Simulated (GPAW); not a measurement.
HfS2:

```xyz
3
Lattice="3.6397 0.0000 0.0000 -1.8198 3.1520 0.0000 0.0000 0.0000 6.0556" Properties=species:S:1:pos:R:3 pbc="T T T"
Hf    0.0000    0.0000    0.0000
S     0.0000    2.1014    1.4294
S     1.8198    1.0507    4.6262
```

The cell is a database's computed one.

| Item | Value |
| --- | --- |
| Program | GPAW 26.7.0 |
| Task | relaxation of cell and atoms |
| Functional | PBEsol |
| Dispersion | D3 |
| Potentials or basis | PAW data sets generated in the run's folder for this functional |
| Cutoff | 600 eV |
| Basis | pw |
| k mesh | 6 × 6 × 3 |
| Occupations | fermi-dirac, width 0.05 eV |
| Spin | no spin polarisation |

At the start: pressure -2.4 GPa; volume 23.16 Å³/atom.

**Question.** How do energy, volume and symmetry change on relaxing?

**Answer.** Over 12 steps the energy falls by 18.5 meV/atom and the volume is 20.92 Å³/atom (-9.7 %); space group P-3m1 (No. 164, to 0.05 Å).

Step by step:
| step | energy change (eV) | largest force (eV/Å) | pressure (GPa) | volume (Å³) |
| --- | --- | --- | --- | --- |
| 1 | 0.0000 | 0.0517 | -2.36 | 69.47 |
| 2 | -0.0048 | 0.1004 | -1.94 | 69.13 |
| 3 | -0.0185 | 0.3192 | 0.27 | 67.27 |
| 4 | -0.0215 | 0.3028 | 0.43 | 66.92 |
| 5 | -0.0311 | 0.0867 | 0.30 | 65.60 |
| 6 | -0.0327 | 0.0150 | -0.06 | 65.54 |
| 7 | -0.0356 | 0.0862 | -0.66 | 65.42 |
| 8 | -0.0399 | 0.1753 | -1.19 | 65.04 |
| 9 | -0.0473 | 0.2566 | -1.57 | 63.95 |
| 10 | -0.0522 | 0.2079 | -1.17 | 63.06 |
| 11 | -0.0553 | 0.0622 | -0.37 | 62.76 |
| 12 | -0.0556 | 0.0006 | -0.02 | 62.76 |

Final structure:
```
Hf S
1.0
     3.58114    0.00000    0.00000
    -1.79057    3.10135    0.00000
     0.00000    0.00000    5.65055
Hf S
1 2
Direct
  0.00000 0.00000 0.00000
  0.33333 0.66667 0.25687
  0.66667 0.33333 0.74313
```

Caveat: the real-space grid changes only in steps as the cell moves.

Run time: the PBEsol+D3 cell relaxation behind this (3 atoms in its input) took 1.8 min of wall time on one thread of AMD EPYC 9R14 (Zen 4). The host was shared with other jobs.
